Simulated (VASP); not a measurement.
Crystal: ZnAg.

```
CELL_PARAMETERS angstrom
3.13486 0.00000 0.00000
0.00000 3.13486 0.00000
0.00000 0.00000 3.13486
ATOMIC_POSITIONS crystal
Zn 0.50000 0.50000 0.50000
Ag 0.00000 0.00000 0.00000
```

| Quantity | Value |
| --- | --- |
| Program | VASP 6.6.1 |
| Task | relaxation of cell and atoms |
| Functional | PBE |
| Potentials or basis | VASP PAW PBE potentials, release 64 (Zn, Ag) |
| Cutoff | 600 eV |
| k mesh | 11 × 11 × 11 |
| Occupations | fermi-dirac, width 0.1121 eV |
| Spin | no spin polarisation |

At the start: pressure 4.7 GPa; volume 15.40 Å³/atom.

Where does the relaxation end?

Over 3 steps the energy falls by 10.6 meV/atom and the volume is 16.15 Å³/atom (+4.8 %); space group Pm-3m (No. 221, to 0.05 Å).

The path:
| step | energy change (eV) | largest force (eV/Å) | pressure (GPa) | volume (Å³) |
| --- | --- | --- | --- | --- |
| 1 | 0.0000 | 0.0000 | 4.75 | 30.81 |
| 2 | -0.0182 | 0.0000 | -1.58 | 32.89 |
| 3 | -0.0212 | 0.0000 | -0.01 | 32.29 |

Final structure:
```xyz
2
Lattice="3.1845 0.0000 0.0000 0.0000 3.1845 0.0000 0.0000 0.0000 3.1845" Properties=species:S:1:pos:R:3 pbc="T T T"
Zn    1.5922    1.5922    1.5922
Ag    0.0000    0.0000    0.0000
```

Timing: the PBE cell relaxation behind this (2 atoms in its input) needed 39 s of wall time on one MPI rank of AMD EPYC 9R45 (Zen 5). The command was `mpirun -np 1 vasp_std > vasp.out`. The host was shared with other jobs.
